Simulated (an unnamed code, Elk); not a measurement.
**Where the states of Te lie**

```cif
data_structure
_symmetry_space_group_name_H-M 'P 1'
_symmetry_Int_Tables_number 1
_cell_length_a 4.8529
_cell_length_b 4.8529
_cell_length_c 3.9595
_cell_angle_alpha 91.647
_cell_angle_beta 91.647
_cell_angle_gamma 58.500
_cell_volume 79.46
loop_
_atom_site_label
_atom_site_type_symbol
_atom_site_fract_x
_atom_site_fract_y
_atom_site_fract_z
_atom_site_occupancy
Te1 Te 0.67600 0.67600 0.67500 1
Te2 Te 0.32400 0.32400 0.32500 1
Te3 Te 0.00000 0.00000 0.00000 1
```

The runs use the primitive cell with vectors (4.234, -2.371, 0.000), (4.234, 2.371, 0.000), (-0.130, 0.000, 3.957) Å, to which the k mesh refers.

The cell comes from COD entry 1533530, which wasn't checked; take it as a given geometry.

Spin–orbit coupling is left out, though it moves levels of the heavy atoms by tenths of an eV or more.

Computed with Elk 11.2.3 with local patches, DFT, PBE, all-electron APW+lo, Dirac cores, scalar-relativistic bands.

Numerical set-up: a Γ-centred 7×7×7 k mesh, Fermi–Dirac smearing of 0.0272 eV, R·Kmax = 8 on the mean sphere radius, lmax = 10, no spin polarisation; the unnamed code's LAPW agrees with Elk's plain run of this crystal in finding no gap (where the two part, Elk's levels and gaps are left out).

Question: Which of the resolved shells contributes most within 0.3 eV of the Fermi level?

Answer: Te p, with 58 % of all states there; Te s follows with 4 %.

Question: Tabulate the density of states.

Answer: States per eV and cell, averaged over 0.4 eV, from -12.8 to 6.6 eV, with energies (bin centres) from the Fermi level; empty bins are left out. The partial columns, the largest 3 alone, are parts inside the muffin-tin spheres by angular momentum, or the part between the spheres (interstitial), summed over atoms of an element.
```csv
E (eV),total,Te p,interstitial,Te s
-12.7,1.05,0.04,0.29,0.72
-12.4,1.10,0.04,0.29,0.77
-12.0,1.80,0.07,0.45,1.28
-11.6,1.81,0.07,0.43,1.30
-11.2,1.31,0.05,0.30,0.95
-10.8,1.59,0.06,0.34,1.18
-10.4,1.49,0.05,0.30,1.13
-10.1,0.92,0.03,0.17,0.71
-9.7,0.57,0.02,0.10,0.44
-9.3,0.36,0.01,0.06,0.28
-8.9,0.21,0.01,0.03,0.17
-8.5,0.09,0.00,0.01,0.07
-8.1,0.01,0.00,0.00,0.01
-7.0,0.06,0.03,0.03,0.00
-6.6,0.47,0.23,0.23,0.01
-6.2,1.03,0.51,0.49,0.02
-5.8,1.83,0.93,0.84,0.05
-5.4,2.14,1.09,0.95,0.07
-5.0,2.06,1.06,0.89,0.08
-4.7,2.01,1.03,0.84,0.10
-4.3,1.69,0.85,0.70,0.10
-3.9,1.31,0.67,0.53,0.08
-3.5,1.41,0.74,0.56,0.07
-3.1,2.22,1.18,0.88,0.09
-2.7,2.44,1.30,0.95,0.10
-2.3,2.07,1.11,0.79,0.09
-2.0,2.02,1.11,0.76,0.08
-1.6,2.07,1.16,0.76,0.07
-1.2,1.95,1.10,0.69,0.07
-0.8,1.55,0.88,0.54,0.07
-0.4,1.65,0.95,0.56,0.07
0.0,1.78,1.03,0.59,0.08
0.4,1.46,0.86,0.48,0.05
0.7,1.62,0.97,0.52,0.06
1.1,1.73,1.06,0.53,0.05
1.5,1.57,0.98,0.47,0.04
1.9,1.73,1.11,0.50,0.04
2.3,2.38,1.57,0.66,0.05
2.7,2.66,1.77,0.73,0.04
3.1,1.69,1.06,0.51,0.02
3.4,0.78,0.23,0.42,0.01
3.8,1.11,0.11,0.74,0.01
4.2,1.09,0.08,0.74,0.01
4.6,0.96,0.08,0.65,0.01
5.0,1.13,0.09,0.76,0.01
5.4,1.25,0.10,0.84,0.01
5.8,1.23,0.11,0.81,0.01
6.1,1.28,0.11,0.84,0.01
6.5,1.36,0.13,0.89,0.01
```

Wall times with 3 atoms in the input: unnamed code, 1.9 min on one thread (processor not recorded). Time covers all that its run computed. Some hosts were shared, and the unnamed code was a development build.
